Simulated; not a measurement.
Something may be wrong with this calculation of ZnCo3C.

The input input.yaml:

```yaml
crystal:
  lattice:
    - [3.72695436, 0.0, 0.0]
    - [0.0, 3.72695436, 0.0]
    - [0.0, 0.0, 3.72695436]
  atomss:
    - { symbol: Zn, position: [0.0, 0.0, 0.0] }
    - { symbol: Co, position: [0.5, 0.0, 0.5] }
    - { symbol: Co, position: [0.5, 0.5, 0.0] }
    - { symbol: Co, position: [0.0, 0.5, 0.5] }
    - { symbol: C, position: [0.5, 0.5, 0.5] }
hamiltonian:
  xc: pbe
  pseudopotentials: { kind: paw }
magnetization:
  spin_polarized: true
  initial_magnetization: 0.0
  spin_locking: { lock_magnetization: hard }
kpoints:
  mp_grid: { grid: [6, 6, 6] }
scf:
  occupations: { method: fermi_dirac, width: 0.05 }
  max_iter: 100
output:
  forces: true
  stress: true
  eigenvalues: true
```

Potentials or basis: built-in PAW.

Run with:

```bash
$ dft run input.yaml --threads 2 --pin off --max-ram 5632MiB --backend cpu --events-out ev --progress --plain --runs-dir out
```

Output:

```text
Error: YAML parse error: error: line 6 column 3: unknown field `atomss`, expected one of checkpoint, saddle_side, structure_sha256, lattice, periodic, space_group, setting, atoms, reduce_to_primitive, conventional_axes, supercell, defects, symmetry, host
 --> <input>:6:3
  |
4 |     - [0.0, 3.72695436, 0.0]
5 |     - [0.0, 0.0, 3.72695436]
6 |   atomss:
  |   ^ unknown field `atomss`, expected one of checkpoint, saddle_side, structure_sha256, lattice, periodic, space_group, setting, atoms, reduce_to_primitive, conventional_axes, supercell, defects, symmetry, host
7 |     - { symbol: Zn, position: [0.0, 0.0, 0.0] }
8 |     - { symbol: Co, position: [0.5, 0.0, 0.5] }
  |
```

Question: What happened, and what is wrong with the input?

Answer: The input was rejected before any iteration. The input holds a flaw that was put in on purpose: a misspelt key (crystal.atoms = atomss).

A sound run on the same cell differs in these lines of the main input:
```diff
@@ -6 +6 @@
-  atomss:
+  atoms:
@@ -23 +23 @@
-  max_iter: 100
+  lower_state_search: "off"
```
